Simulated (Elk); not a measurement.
Momentum density of ZrPt3 (Pm-3m)

```yaml
crystal:
  lattice:
    - [3.99000, 0.00000, 0.00000]
    - [0.00000, 3.99000, 0.00000]
    - [0.00000, 0.00000, 3.99000]
  atoms:
    - { symbol: Zr, position: [0.00000, 0.00000, 0.00000] }
    - { symbol: Pt, position: [0.00000, 0.50000, 0.50000] }
    - { symbol: Pt, position: [0.50000, 0.00000, 0.50000] }
    - { symbol: Pt, position: [0.50000, 0.50000, 0.00000] }
```

Conventional cell: a = 3.990 Å, b = 3.990 Å, c = 3.990 Å, α = 90.00°, β = 90.00°, γ = 90.00°. Around Zr (atom 1) lie 12 Pt at 2.82 Å. Pt (atom 2) is surrounded by 4 Zr at 2.82 Å and 8 Pt at 2.82 Å.

Unless marked otherwise, the numbers come from LDA, all-electron APW+lo in Elk 11.2.3 with local patches, scalar-relativistic. k mesh 6×6×6, Fermi-Dirac smearing of 0.027 eV, RKmax 7.5. Cell and positions are as listed in the database, not relaxed. The structure is one entry of a database and needn't be the stable phase.

The momentum density of the 102 electrons in bands (cores left out) is summed up to 8 bohr⁻¹ and integrated over planes: J(p) = ∬ ρ(p) d²p⊥, in electrons a cell per bohr⁻¹, impulse approximation, no correlation correction.

Task: What are the directional profiles (Cartesian directions)?

Result: 

| p (bohr⁻¹) | J[100] | J[110] | J[111] |
| --- | --- | --- | --- |
| 0.00 | 22.626 | 22.875 | 22.407 |
| 0.25 | 22.191 | 22.030 | 22.072 |
| 0.50 | 20.509 | 20.349 | 20.563 |
| 0.75 | 18.076 | 17.917 | 18.042 |
| 1.00 | 15.290 | 15.516 | 15.391 |
| 1.25 | 12.256 | 12.594 | 12.525 |
| 1.50 | 9.638 | 9.797 | 9.646 |
| 1.75 | 7.449 | 7.147 | 7.347 |
| 2.00 | 5.774 | 5.547 | 5.696 |
| 2.25 | 4.534 | 4.613 | 4.544 |
| 2.50 | 3.655 | 3.772 | 3.687 |
| 2.75 | 3.059 | 3.102 | 3.068 |
| 3.00 | 2.654 | 2.606 | 2.643 |
| 3.25 | 2.373 | 2.357 | 2.368 |
| 3.50 | 2.180 | 2.185 | 2.179 |
| 3.75 | 2.030 | 2.032 | 2.033 |
| 4.00 | 1.907 | 1.905 | 1.906 |

Task: How many electrons have |p| along the first direction under 4 bohr⁻¹?

Result: Twice the area under J[100] is 71.97 (the cutoff trims the planes, and the coarse grid in p adds an error of a per cent or so) of 102; the rest lies at higher momentum, in the tails that orthogonality to the cores and any tightly bound shells give, or beyond the cutoff.

Limits of these numbers: coarse k mesh; no spin-orbit coupling on heavy atoms; this read-out of Elk was held against a second program or published values on a few crystals only; momentum cutoff trims the tails of tight shells; anisotropy of a metal carries mesh noise.

The Elk run behind this (4 atoms in its input, one SCF iteration) took 2.3 min of wall time on 2 threads of Arm Neoverse V1. Command: `OMP_NUM_THREADS=2 elk`. The host was shared with other jobs, which can slow a run.
